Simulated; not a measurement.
Runs of the program on CrN. Symmetry: F-43m, No. 216, cubic system. Conventional cell: a = 4.400 Å, b = 4.400 Å, c = 4.400 Å, α = 90.00°, β = 90.00°, γ = 90.00°. Around Cr (site symmetry -43m) lie 4 N at 1.91 Å. N (site symmetry -43m) has 4 Cr at 1.91 Å as nearest neighbours. The cell comes from a database or a generator and needn't be the stable form of this composition.

| task | level | cutoff (eV) | q mesh | points for each segment of the path | atoms under strain | gap on the mesh (eV) | pressure (GPa) | moment (μB) |
| --- | --- | --- | --- | --- | --- | --- | --- | --- |
| phonons | PBEsol | 420 | 2 × 2 × 2 | 8 | - | none | - | 1.87 |
| elastic constants | PBEsol | 420 | - | - | relaxed | none | -9.6 | 1.87 |
| band structure | r2SCAN | 500 | - | 14 | - | none | (a) | 2.14 |
| band structure | LDA | 420 | - | 14 | - | none | -18.0 | (b) |

Alike in all rows: potentials or basis built-in PAW; spin collinear, ferromagnetic start; cell as given; k mesh 10 × 10 × 10; smearing fermi-dirac 0.05 eV.

Estimate the missing entries.

(a) -1.3; (b) 1.67.

Caveats: a cell with one magnetic atom can't hold antiferromagnetic order, which such compounds often take; the PAW data sets come from PBE, with cores solved anew for the run's functional, which leaves a small shift of forces and pressure; the cell is more than 3 GPa from zero pressure, which shifts response properties (some runs); elastic constants of metals need much finer meshes, so these are rough (some runs); the magnetic or orbital state may not be the lowest (some runs).

A gap of «none» marks a metal or a gap under the smearing width.

Wall time of the runs: LDA band structure (2 atoms), 7.2 s; r2SCAN band structure (2 atoms), 11 s; PBEsol elastic-constant run (2 atoms), 51 s; PBEsol phonon run, 57 s. They ran on 2 threads of Arm Neoverse V1. Launch command: `dft run input.yaml --threads 2 --pin off --max-ram 5632MiB --backend cpu --events-out ev --progress --plain --runs-dir out`. The times give a sense of scale, and aren't a controlled comparison. The hosts were shared, so the times are rough. The program was a development build.
